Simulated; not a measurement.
Li₂HN, one structure, two calculations

Cell: a computed structure from the Materials Project (it need not be an observed phase), atoms as given.

Space group Ima2 (No. 46); a = 7.1201, b = 10.1791, c = 7.1054 Å.

```
site  Wyckoff  site symmetry       x       y       z
 Li1       4b            m..  0.2500  0.3940  0.4915
 Li3       4b            m..  0.7500  0.1203  0.9945
 Li4       4b            m..  0.2500  0.1178  0.4976
 Li5       8c              1  0.5056  0.3842  0.2612
 Li6       8c              1  0.4905  0.8856  0.2301
Li15       4b            m..  0.2500  0.2560  0.7410
 H17       4b            m..  0.2500  0.5512  0.1352
 H18       4b            m..  0.2500  0.5460  0.8554
 H19       8c              1  0.0861  0.6999  0.9995
 N25       4b            m..  0.2500  0.4930  0.2547
 N26       4b            m..  0.7500  0.9889  0.2348
 N27       8c              1  0.4685  0.2600  0.4980
```

One atom of each set is listed; the run and its k-mesh use a cell of 32 atoms with edges of 7.16, 7.16, 7.16 Å.

First run. Computed with an electronic-structure code: DFT, PBE, plane waves and PAW, scalar-relativistic, 420 eV cutoff, Γ-centred 6×6×6 k-points, Fermi–Dirac smearing 0.02 eV.

| site | V_zz (10²¹ V/m²) | η |
| --- | --- | --- |
| Li1 | 0.025 | 0.52 |
| Li3 | -0.10 | 0.79 |
| Li4 | -0.077 | 0.88 |
| Li5 | 0.14 | 0.63 |
| Li6 | 0.15 | 0.55 |
| Li15 | 0.12 | 0.12 |
| H17 | 3.65 | 0.03 |
| H18 | 3.64 | 0.03 |
| H19 | 3.66 | 0.01 |
| N25 | 6.53 | 0.14 |
| N26 | 6.58 | 0.15 |
| N27 | 6.21 | 0.12 |

Second run. The same atoms and settings, except that the functional is r2SCAN and the cutoff is 500 eV.

Question: What does the second run give?

Answer: 

```tsv
site	V_zz	η	change of V_zz
Li1	0.021	0.69	0.00
Li3	-0.10	0.58	0.00
Li4	-0.082	0.60	-0.01
Li5	0.14	0.68	0.00
Li6	0.15	0.59	0.00
Li15	0.12	0.10	0.00
H17	3.64	0.03	-0.01
H18	3.63	0.03	-0.01
H19	3.66	0.01	0.00
N25	6.91	0.13	+0.38
N26	6.96	0.14	+0.38
N27	6.62	0.11	+0.41
```

The largest change of V_zz is on N27, from 6.21 to 6.62. In per cent, |V_zz| changes by 0 on H, +6 to +7 on N (all sites that start above 0.5). Where |V_zz| stays above 0.1, η moves most on Li3, from 0.79 to 0.58.

With these PAW files V_zz is typically within 2 to 3 % of all-electron values, but misses above 10 % occur on Li.
For the second run: The largest force is 0.3 eV/Å, so the atoms aren't at the calculated equilibrium and relaxing them would move these values.

Timing: of two timed runs behind this (inputs of 32 atoms), the shorter needed 2.1 min of wall time and the longer 4.2 min, on one thread of Arm Neoverse V2. Launch command: `dft run input.yaml --threads 1 --pin off --max-ram 2560MiB --backend cpu --events-out ev --progress --plain --runs-dir out`. The hosts were shared, and the program was a development build.
